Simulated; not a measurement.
# BaSn2: the cost of one run

Method: DFT LDA, scalar-relativistic.

**1. The structure to begin with**

It takes space group P-3m1 (No. 164, trigonal). The conventional cell has a = 4.652 Å, b = 4.652 Å, c = 5.546 Å, α = 90.00°, β = 90.00°, γ = 120.00°. Ba (site symmetry -3m) is surrounded by 6 Sn at 3.47 Å. Sn (site symmetry 3m) is surrounded by 3 Sn at 2.92 Å and 3 Ba at 3.47 Å.

Coordinates:

```
Ba Sn
1.0
     4.65200    0.00000    0.00000
    -2.32600    4.02875    0.00000
     0.00000    0.00000    5.54600
Ba Sn
1 2
Direct
  0.00000 0.00000 0.50000
  0.66667 0.33333 0.89694
  0.33333 0.66667 0.10306
```

Atoms are numbered in the order of the input: Ba1, Sn2, Sn3.

**2. Volume × 0.94, LAPW**

Contents of input.yaml:

```yaml
crystal:
  lattice:
    - [4.557034502, 0.0, 0.0]
    - [-2.2785172511, 3.9465076447, 0.0]
    - [0.0, 0.0, 5.4327845589]
  atoms:
    - { symbol: Ba, position: [0.0, 0.0, 0.5] }
    - { symbol: Sn, position: [0.6666666667, 0.3333333333, 0.89694] }
    - { symbol: Sn, position: [0.3333333333, 0.6666666667, 0.10306] }
kpoints:
  mp_grid: { grid: [8, 8, 6] }
  band_path:
    path:
      - [0.0, 0.0, 0.0]
      - [0.5, 0.0, 0.0]
      - [0.3333333333, 0.3333333333, 0.0]
      - [0.0, 0.0, 0.0]
      - [0.0, 0.0, 0.5]
      - [0.5, 0.0, 0.5]
      - [0.3333333333, 0.3333333333, 0.5]
      - [0.0, 0.0, 0.5]
      - [0.5, 0.0, 0.5]
    npoints: 5
scf:
  occupations: { method: fermi_dirac, width: 0.08 }
hamiltonian:
  xc: lda
  pseudopotentials: { kind: all_electron, lapw: { basis_error: 0.0005 } }
output:
  forces: true
  stress: true
  eigenvalues: true
```

Started as:

```sh
dft run input.yaml --threads 1 --pin off --max-ram 4096MiB --backend cpu --events-out ev --progress --plain --runs-dir out
```

Q: Estimate wall time and peak memory on 1 thread of Arm Neoverse V1, shared host.

About 83 s, with a peak of 0.57 GiB.
